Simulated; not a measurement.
A crystal relaxed with r2SCAN in a plane-wave code has space group Fm-3m (No. 225) and a = 8.979 Å.

```
atom  site       x       y       z
  Xx    8c  0.2500  0.7500  0.7500
  Ge    4a  0.0000  0.0000  0.0000
   F   24e  0.2013  0.0000  0.0000
```

With r2SCAN the gap is 7.37 eV and direct, at Γ. The HSE06 gap is direct at Γ: 8.75 eV. Meshes: r2SCAN 6×6×6, HSE06 4×4×4. r2SCAN's ε∞ is 2.0 in all directions.

Problem. Which element is Xx?
A. Li
B. Na
C. Rb
D. Cs

Solution. D. Xx is Cs: Cs2GeF6 (started from an entry of an open crystallographic database). Around Cs lie 12 F at 3.20 Å; around Ge lie 6 F at 1.81 Å; around F lie 1 Ge at 1.81 Å and 4 Cs at 3.20 Å.

(Simulation; spin polarisation is off.)

The runs are scalar-relativistic, without spin-orbit coupling.

The meshes of the hybrids are coarse, so their gaps aren't converged to the digits shown.

For a response run the program warns that the ground state's bands aren't all converged, so ε∞ carries an extra error.

Time and hardware: 7 timed runs behind this (inputs of 9 atoms) took 6.6 to 49 s of wall time each (median 15 s), on 2 threads of AMD EPYC 7R13 (Zen 3), plus one NVIDIA H100 GPU for 3 of the runs. The hosts were shared, so the times are rough. The program was a development build.
